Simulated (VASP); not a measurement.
# MgO2 (Pa-3) in VASP: further runs, part 2 of 2

VASP 6.6.1. The steps go on from the part before.

## 5. Relaxation of cell and atoms, PBE

Input file INCAR:

```
PREC = Accurate ; ENCUT = 630
EDIFF = 1E-6 ; ISMEAR = -1
SIGMA = 0.05 ; LREAL = F
LASPH = T ; NELM = 80
ALGO = Fast ; ISIF = 3
LWAVE = F ; LCHARG = F
GGA = PE ; IBRION = 2
NSW = 40 ; EDIFFG = -0.005
```

Input file KPOINTS:

```
regular mesh
0
Gamma
  6 6 6
```

Input file POSCAR:

```
MgO2
1.0
    4.8286124700      0.0000000000      0.0000000000
    0.0000000000      4.8286124700      0.0000000000
    0.0000000000      0.0000000000      4.8286124700
Mg O
4 8
Direct
    0.0000000000      0.0000000000      0.0000000000
    0.5000000000      0.0000000000      0.5000000000
    0.5000000000      0.5000000000      0.0000000000
    0.0000000000      0.5000000000      0.5000000000
    0.5894244400      0.9105755600      0.0894244400
    0.9105755600      0.0894244400      0.5894244400
    0.0894244400      0.5894244400      0.9105755600
    0.4105755600      0.4105755600      0.4105755600
    0.5894244400      0.5894244400      0.5894244400
    0.9105755600      0.4105755600      0.0894244400
    0.0894244400      0.9105755600      0.4105755600
    0.4105755600      0.0894244400      0.9105755600
```

Potentials or basis: VASP PAW PBE potentials, release 64 (Mg_GW, O_GW).

Started as:

```
> cat potpaw_PBE.64/Mg_GW/POTCAR potpaw_PBE.64/O_GW/POTCAR > POTCAR
> mpirun -np 1 vasp_std > vasp.out
```

OUTCAR:

```text
PREC = Accurate
   ENCUT = 630
   EDIFF = 1E-6
   ISMEAR = -1
   LREAL = F
   LASPH = T
   NELM = 80
   ISIF = 3
   GGA = PE
   IBRION = 2
   NSW = 40
   EDIFFG = -0.005

 ion  position               nearest neighbor table
   1  0.000  0.000  0.000-   5 2.07   6 2.07   7 2.07  10 2.07  11 2.07  12 2.07
   2  0.500  0.000  0.500-   5 2.07   6 2.07   8 2.07   9 2.07  11 2.07  12 2.07
   3  0.500  0.500  0.000-   5 2.07   7 2.07   8 2.07   9 2.07  10 2.07  12 2.07
   4  0.000  0.500  0.500-   6 2.07   7 2.07   8 2.07   9 2.07  10 2.07  11 2.07
   5  0.589  0.911  0.089-  12 1.50   2 2.07   3 2.07   1 2.07
   6  0.911  0.089  0.589-  11 1.50   2 2.07   4 2.07   1 2.07
   7  0.089  0.589  0.911-  10 1.50   3 2.07   4 2.07   1 2.07
   8  0.411  0.411  0.411-   9 1.50   3 2.07   4 2.07   2 2.07
   9  0.589  0.589  0.589-   8 1.50   3 2.07   4 2.07   2 2.07
  10  0.911  0.411  0.089-   7 1.50   3 2.07   4 2.07   1 2.07
  11  0.089  0.911  0.411-   6 1.50   2 2.07   4 2.07   1 2.07
  12  0.411  0.089  0.911-   5 1.50   2 2.07   3 2.07   1 2.07

  LATTYP: Found a simple cubic cell.
 ALAT       =     4.8286124700

  Lattice vectors:

 A1 = (   4.8286124700,   0.0000000000,   0.0000000000)
 A2 = (   0.0000000000,   4.8286124700,   0.0000000000)
 A3 = (   0.0000000000,   0.0000000000,   4.8286124700)

Analysis of symmetry for initial positions (statically):
=====================================================================
 Subroutine PRICEL returns:
 Original cell was already a primitive cell.

 Routine SETGRP: Setting up the symmetry group for a
 simple cubic supercell.

 Subroutine GETGRP returns: Found 24 space group operations
 (whereof  6 operations were pure point group operations)
 out of a pool of 48 trial point group operations.

The static configuration has the point symmetry S_6 .
 The point group associated with its full space group is T_h .

Analysis of symmetry for dynamics (positions and initial velocities):
=====================================================================
 Subroutine PRICEL returns:
 Original cell was already a primitive cell.

 Routine SETGRP: Setting up the symmetry group for a
 simple cubic supercell.

 Subroutine GETGRP returns: Found 24 space group operations
 (whereof  6 operations were pure point group operations)
 out of a pool of 48 trial point group operations.

The dynamic configuration has the point symmetry S_6 .
 The point group associated with its full space group is T_h .

 Subroutine INISYM returns: Found 24 space group operations
 (whereof  6 operations are pure point group operations),
 and found     1 'primitive' translations

----------------------------------------------------------------------------------------

                                     Primitive cell

  volume of cell :     112.5815

  direct lattice vectors                    reciprocal lattice vectors
     4.828612470  0.000000000  0.000000000     0.207098831  0.000000000  0.000000000
     0.000000000  4.828612470  0.000000000     0.000000000  0.207098831  0.000000000
     0.000000000  0.000000000  4.828612470     0.000000000  0.000000000  0.207098831

  length of vectors
     4.828612470  4.828612470  4.828612470     0.207098831  0.207098831  0.207098831

  position of ions in fractional coordinates (direct lattice)
     0.000000000  0.000000000  0.000000000
     0.500000000  0.000000000  0.500000000
     0.500000000  0.500000000  0.000000000
     0.000000000  0.500000000  0.500000000
     0.589424440  0.910575560  0.089424440
[... 38 lines left out ...]
  Length of vectors
     0.034516472  0.034516472  0.034516472

  Shift w.r.t. Gamma in fractional coordinates (k-lattice)
     0.000000000  0.000000000  0.000000000

 Subroutine IBZKPT returns following result:
 ===========================================

 Found     24 irreducible k-points:

 Following reciprocal coordinates:
            Coordinates               Weight
  0.000000  0.000000  0.000000      1.000000
  0.166667  0.000000  0.000000      6.000000
  0.333333  0.000000  0.000000      6.000000
  0.500000  0.000000  0.000000      3.000000
  0.166667  0.166667  0.000000     12.000000
  0.333333  0.166667  0.000000     12.000000
[... 16 lines left out ...]
  0.500000  0.500000  0.333333      6.000000
  0.500000  0.500000  0.500000      1.000000
   k-points           NKPTS =     24   k-points in BZ     NKDIM =     24   number of bands    NBANDS=     35
   number of dos      NEDOS =    301   number of ions     NIONS =     12
   total plane-waves  NPLWV =  64000
   dimension x,y,z NGX =    40 NGY =   40 NGZ =   40
   dimension x,y,z NGXF=    80 NGYF=   80 NGZF=   80
   ions per type =               4   8
   NGX,Y,Z   is equivalent  to a cutoff of  13.77, 13.77, 13.77 a.u.
   NGXF,Y,Z  is equivalent  to a cutoff of  27.54, 27.54, 27.54 a.u.
 SYSTEM =  unknown system
   PREC   = accura    normal or accurate (medium, high low for compatibility)
   ISTART =      0    job   : 0-new  1-cont  2-samecut
   ICHARG =      2    charge: 1-file 2-atom 10-const
   ISPIN  =      1    spin polarized calculation?
   LNONCOLLINEAR =      F non collinear calculations
   LSORBIT =      F    spin-orbit coupling
   LASPH  =      T    aspherical Exc in radial PAW
   ENCUT  =  630.0 eV  46.30 Ry    6.80 a.u.   9.88  9.88  9.88*2*pi/ulx,y,z
   NELM   =     80;   NELMIN=  2; NELMDL= -5     # of ELM steps
   EDIFF  = 0.1E-05   stopping-criterion for ELM
   LREAL  =      F    real-space projection
   EDIFFG = -.5E-02   stopping-criterion for IOM
   NSW    =     40    number of steps for IOM
   IBRION =      2    ionic relax: 0-MD 1-quasi-New 2-CG
   NFREE  =      1    steps in history (QN), initial steepest desc. (CG)
   ISIF   =      3    stress and relaxation
   ISYM   =      2    0-nonsym 1-usesym 2-fastsym
   POTIM  = 0.5000    time-step for ionic-motion
   TEBEG  =    0.0;   TEEND  =   0.0 temperature during run
   PSTRESS=    0.0 pullay stress
   NELECT =      56.0000    total number of electrons
   NUPDOWN=      -1.0000    fix difference up-down
   EMIN   =  10.00;   EMAX   =-10.00  energy-range for DOS
   EFERMI =   0.00;   METHOD = LEGACY
   ISMEAR =    -1;   SIGMA  =   0.05  broadening in eV -4-tet -1-fermi 0-gaus
   EFERMI_NEDOS =   21; number of points for ismear=-14 and -15
   IALGO  =     68    algorithm
   IMIX   =      4    mixing-type and parameters
     AMIX     =   0.40;   BMIX     =  1.00
     AMIX_MAG =   1.60;   BMIX_MAG =  1.00
  volume/ion in A,a.u.               =       9.38        63.31
  Fermi-wavevector in a.u.,A,eV,Ry     =   1.297125  2.451211 22.892254  1.682533
  Thomas-Fermi vector in A             =   2.428537
   LORBIT       =      0    0 simple, 1 ext, 2 COOP (PROOUT), +10 PAW based schemes
   GGA     = PE    functional components
   LHFCALC =     F    Hartree Fock is set to
   AEXX    =    0.0000 exact exchange contribution
   IVDW    =     0    specifies the selected vdW correction
   LEPSILON=     F    determine dielectric tensor
   LRPA    =     F    only Hartree local field effects (RPA)
 conjugate gradient relaxation of ions
 non-spin polarized calculation
 RMM-DIIS sequential band-by-band and
  energy-cutoff  :      630.00
  volume of cell :      112.58
 maximum number of plane-waves:      4076
   NGX = 19   NGY = 19   NGZ = 19

--------------------------------------- Ionic step        1  -------------------------------------------

 number of electron      55.9999988 magnetization

 Free energy of the ion-electron system (eV)
  ---------------------------------------------------
  ext. energy  EPLUGINS =         0.00000000
  ---------------------------------------------------
  free energy    TOTEN  =       -66.38048936 eV

  energy without entropy =      -66.38048936  energy(sigma->0) =      -66.38048936

------------------------ aborting loop because EDIFF is reached ----------------------------------------

  FORCE on cell =-STRESS in cart. coord.  units (eV):
  Direction    XX          YY          ZZ          XY          YZ          ZX
  --------------------------------------------------------------------------------------
  -------------------------------------------------------------------------------------
  Total        3.3471442      3.3471442      3.3471442     -0.0000000      0.0000000      0.0000000
  in kB       47.6340978     47.6340978     47.6340978     -0.0000000      0.0000000      0.0000000
  external PRESSURE =      47.6340978 kB  Pullay stress =       0.0000000 kB
[... 171 lines left out ...]
--------------------------------------- Ionic step        5  -------------------------------------------

 number of electron      55.9999954 magnetization

 Free energy of the ion-electron system (eV)
  ---------------------------------------------------
  ext. energy  EPLUGINS =         0.00000000
  ---------------------------------------------------
  free energy    TOTEN  =       -66.43625359 eV

  energy without entropy =      -66.43625359  energy(sigma->0) =      -66.43625359

 E-fermi :   3.8800     XC(G=0): -10.6170

 val. band max:        2.7006682160   @ k =   0.0000   0.0000   0.0000
 cond. band min:       6.5455726863   @ k =   0.3333   0.1667   0.1667
 fundamental gap:      3.8449044703
 Fermi energy:         3.8799999432

 k-point     1 :       0.0000    0.0000    0.0000
  band No.  band energies     occupation
      1     -18.2590      2.00000
      2     -17.5120      2.00000
      3     -17.5120      2.00000
      4     -17.5120      2.00000
      5     -12.0198      2.00000
      6     -12.0198      2.00000
[... 940 lines left out ...]
  FREE ENERGIE OF THE ION-ELECTRON SYSTEM (eV)
  ---------------------------------------------------
  free  energy   TOTEN  =       -66.4362535946 eV

  energy  without entropy=      -66.4362535946  energy(sigma->0) =      -66.43625359

 reached required accuracy - stopping structural energy minimisation
```

Run time: 9.1 min. Hardware: 1 thread of Intel Xeon Platinum 8259CL at 2.50GHz (Skylake/Cascade Lake), shared host; peak memory 0.3 GiB.

What came out:

| Item | Value |
| --- | --- |
| Free energy | -66.4363 eV |
| Relaxed volume | 9.71 Å³/atom |
| Relaxed cell | a = 4.883 Å, b = 4.883 Å, c = 4.883 Å, α = 90.00°, β = 90.00°, γ = 90.00° |
| Space group after relaxing (to 0.05 Å) | Pa-3 (No. 205) |
| Energy gained by relaxing | 4.6 meV/atom |
| Ionic steps | 5 |
| Pressure after relaxing | 0.0 GPa |
| Band gap on the k mesh | 3.84 eV, indirect (least direct gap 3.96 eV) |

Step by step:
```csv
step,energy change (eV),largest force (eV/Å),pressure (GPa),volume (Å³)
1,0.0000,0.0005,4.76,112.58
2,-0.0482,0.2512,-1.13,117.19
3,-0.0518,0.1990,0.00,116.19
4,-0.0527,0.1824,0.05,116.70
5,-0.0558,0.0001,0.03,116.46
```

Final structure:
```xyz
12
Lattice="4.8835 0.0000 0.0000 0.0000 4.8835 0.0000 0.0000 0.0000 4.8835" Properties=species:S:1:pos:R:3 pbc="T T T"
Mg    0.0000    0.0000    0.0000
Mg    2.4417    0.0000    2.4417
Mg    2.4417    2.4417    0.0000
Mg    0.0000    2.4417    2.4417
O     2.8756    4.4496    0.4338
O     4.4496    0.4338    2.8756
O     0.4338    2.8756    4.4496
O     2.0079    2.0079    2.0079
O     2.8756    2.8756    2.8756
O     4.4496    2.0079    0.4338
O     0.4338    4.4496    2.0079
O     2.0079    0.4338    4.4496
```

Levels at points of the mesh, in eV from the valence-band top:
```tsv
k point	band 26	band 27	band 28	band 29	band 30	band 31
(0.00, 0.00, 0.00)	-0.46	0.00	0.00	4.47	4.47	4.47
(0.50, 0.00, 0.00)	-0.68	-0.12	-0.12	3.90	3.90	4.35
(0.50, 0.50, 0.00)	-0.48	-0.48	-0.48	4.12	4.12	4.12
(0.50, 0.50, 0.50)	-0.54	-0.54	-0.54	4.41	4.41	4.41
```

A k mesh can miss the band edges.

## 6. The runs side by side

| potentials or basis | cutoff (eV) | gap on the mesh (eV) | pressure (GPa) | relaxed volume (Å³/atom) |
| --- | --- | --- | --- | --- |
| VASP PAW PBE potentials, release 64 (Mg, O) | 580 | 3.81 | 0.0 | 9.73 |
| VASP PAW PBE potentials, release 64 (Mg_pv, O) | 600 | 3.81 | 0.0 | 9.75 |
| VASP PAW PBE potentials, release 64 (Mg_sv_GW, O_GW) | 680 | 3.85 | 0.0 | 9.72 |
| VASP PAW PBE potentials, release 64 (Mg_GW, O_GW) | 630 | 3.84 | 0.0 | 9.71 |

Alike in all rows: task relaxation of cell and atoms; level PBE; no spin polarisation; cell relaxed; k mesh 6 × 6 × 6; smearing fermi-dirac 0.05 eV.

Absolute energies hang on the potentials; compare differences alone.
